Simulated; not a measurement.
This script for a conversion between chain and input file of TmAl2, space group Fd-3m with the DFT code, driven from Python holds a mistake.

`tmal2.py`:
```python
"""Write the input file for TmAl2 without running it."""

import dft as az
from ase import Atoms

atoms = Atoms(
    ["Tm", "Tm", "Al", "Al", "Al", "Al"],
    scaled_positions=[
        [0.5, 0.5, 0.5],
        [0.75, 0.75, 0.75],
        [0.125, 0.125, 0.125],
        [0.625, 0.125, 0.125],
        [0.125, 0.625, 0.125],
        [0.125, 0.125, 0.625],
    ],
    cell=[
        [0.0, 3.87569, 3.87569],
        [3.87569, 0.0, 3.87569],
        [3.87569, 3.87569, 0.0],
    ],
    pbc=True,
)
atoms.set_initial_magnetic_moments([2, -2, 0.0, 0.0, 0.0, 0.0])
xtal = az.Crystal.from_ase(atoms)

calc = (
    xtal.calculation()
    .kpoints(5, 5, 5)
    .spin("collinear")
    .functional("r2SCAN")
    .basis(120)
    .occupations("Gaussian")
    .scf(max_iterations=50)
    .forces()
    .stress()
)
text = calc.to_yaml()
print(text)
print("sections:", sorted(calc.input().to_dict()))
```

Running `python tmal2.py` prints:
```text
crystal:
  lattice:
    - [0.0, 3.87569, 3.87569]
    - [3.87569, 0.0, 3.87569]
    - [3.87569, 3.87569, 0.0]
  atoms:
    - { symbol: Tm, position: [0.5, 0.5, 0.5], spin: 2.0 }
    - { symbol: Tm, position: [0.75, 0.75, 0.75], spin: -2.0 }
    - { symbol: Al, position: [0.125, 0.125, 0.125], spin: 0.0 }
    - { symbol: Al, position: [0.625, 0.125, 0.125], spin: 0.0 }
    - { symbol: Al, position: [0.125, 0.625, 0.125], spin: 0.0 }
    - { symbol: Al, position: [0.125, 0.125, 0.625], spin: 0.0 }
basis:
  ecutwfc: 120.0
kpoints:
  mp_grid:
    grid: [5, 5, 5]
hamiltonian:
  xc: r2scan
magnetization:
  spin_polarized: true
scf:
  max_iter: 50
  occupations:
    method: gaussian
output:
  forces: true
  stress: true

sections: ['basis', 'crystal', 'hamiltonian', 'kpoints', 'magnetization', 'output', 'scf']
```

The script ran to its end, but the result can't be trusted. Why?

The fault: the plane-wave cutoff is far below what the potentials need. Mended:

```diff
--- before
+++ after
@@ -30,3 +30,3 @@
     .functional("r2SCAN")
-    .basis(120)
+    .basis(650)
     .occupations("Gaussian")
```

With that change:

```console
$ python tmal2.py
crystal:
  lattice:
    - [0.0, 3.87569, 3.87569]
    - [3.87569, 0.0, 3.87569]
    - [3.87569, 3.87569, 0.0]
  atoms:
    - { symbol: Tm, position: [0.5, 0.5, 0.5], spin: 2.0 }
    - { symbol: Tm, position: [0.75, 0.75, 0.75], spin: -2.0 }
    - { symbol: Al, position: [0.125, 0.125, 0.125], spin: 0.0 }
    - { symbol: Al, position: [0.625, 0.125, 0.125], spin: 0.0 }
    - { symbol: Al, position: [0.125, 0.625, 0.125], spin: 0.0 }
    - { symbol: Al, position: [0.125, 0.125, 0.625], spin: 0.0 }
basis:
  ecutwfc: 650.0
kpoints:
  mp_grid:
    grid: [5, 5, 5]
hamiltonian:
  xc: r2scan
magnetization:
  spin_polarized: true
scf:
  max_iter: 50
  occupations:
    method: gaussian
output:
  forces: true
  stress: true

sections: ['basis', 'crystal', 'hamiltonian', 'kpoints', 'magnetization', 'output', 'scf']
```

The input is only written out: it wasn't run, and its settings aren't tested. The structure comes from a database and needn't be a stable phase.

Timing: two timed runs behind this (inputs of 6 atoms) needed 0.3 s of wall time each, on one thread of Intel Xeon 6975P-C (Granite Rapids). The hosts were shared, so the times are rough. The program was a development build.
